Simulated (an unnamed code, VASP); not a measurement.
## One calculation of NiH, two programs

```
Ni H
1.0
     0.00000    1.83867    1.83867
     1.83867    0.00000    1.83867
     1.83867    1.83867    0.00000
Ni H
1 1
Direct
  0.00000 0.00000 0.00000
  0.50000 0.50000 0.50000
```

Alike in both runs: task single point; functional PBEsol; k mesh 15 × 15 × 15; occupations fermi-dirac, width 0.05 eV; no spin polarisation.

```csv
,VASP,unnamed code
version,VASP 6.6.1,unnamed code
potentials or method,"VASP PAW PBE potentials, release 64 (Ni, H), cutoff 520 eV","all-electron LAPW, scalar-relativistic"
```

```csv
,VASP,unnamed code,unnamed code less VASP
pressure (GPa),-1.1,-1.2,-0.11
```

The unnamed code ran all-electron here, so the differences hold the error of VASP's frozen core and of both bases.

Caveats: the PAW data sets were made with another functional, which shifts forces and pressure a little (VASP). Spin polarisation is off, so any magnetic state and its effect on volume and gap are missing.
